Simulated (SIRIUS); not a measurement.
Crystal: CrBr2.

```
Br Cr
1.0
     3.74467   -1.83106    0.00000
     3.74467    1.83106    0.00000
    -0.72685    0.00000    6.46595
Br Cr
2 1
Cartesian
  2.0956 0.0000 4.9579
  4.6669 0.0000 1.5080
  0.0000 0.0000 0.0000
```

The cell is a database's computed one.

```yaml
Program: SIRIUS 7.12.0
Task: single point
Functional: PBEsol
Potentials_or_basis: PseudoDojo 0.4.1 PBEsol standard (scalar relativistic)
Cutoff: 1280 eV
Density_cutoff: 5121 eV
k_mesh: 8 × 8 × 4
Occupations: fermi-dirac, width 0.05 eV
Spin: collinear spin, ferromagnetic start
Starting_moments: "[0.0, 0.0, 3.0] μB"
```

On this cell: pressure -2.3 GPa; largest force 0.379 eV/Å; net moment 4.00 μB per cell.

The same run follows on a disturbed copy (atoms moved at random, drawn with an rms of 0.05 Å):

```
Br Cr
1.0
     3.74467   -1.83106    0.00000
     3.74467    1.83106    0.00000
    -0.72685    0.00000    6.46595
Br Cr
2 1
Direct
  0.34739 0.34846 0.76629
  0.66592 0.64350 0.23111
  0.00809 0.98737 0.99703
```

**Question.** What does the disturbed cell give?

**Answer.** The energy moves by +6.1 meV/atom; pressure -2.7 GPa; largest force 0.578 eV/Å; net moment 4.00 μB per cell.

Forces on the atoms (eV/Å):
```
Br   0.146 -0.149  0.366
Br  -0.240  0.017 -0.525
Cr   0.095  0.132  0.159
```

Stress tensor (GPa, compression positive):
```
-2.24  0.21 -1.05
 0.21 -3.32  0.44
-1.05  0.44 -2.48
```

Caveats: this functional lacks dispersion, which binds the layers, so the pressure and a relaxed spacing across them are unreliable (some runs).

Run times: of two timed runs behind this (PBEsol single point; inputs of 3 atoms), the shorter took 4.2 min of wall time and the longer 10 min, on 4 threads of Intel Xeon Platinum 8375C (Ice Lake) or Intel Xeon Platinum 8488C (Sapphire Rapids). The hosts were shared, so the times are rough.
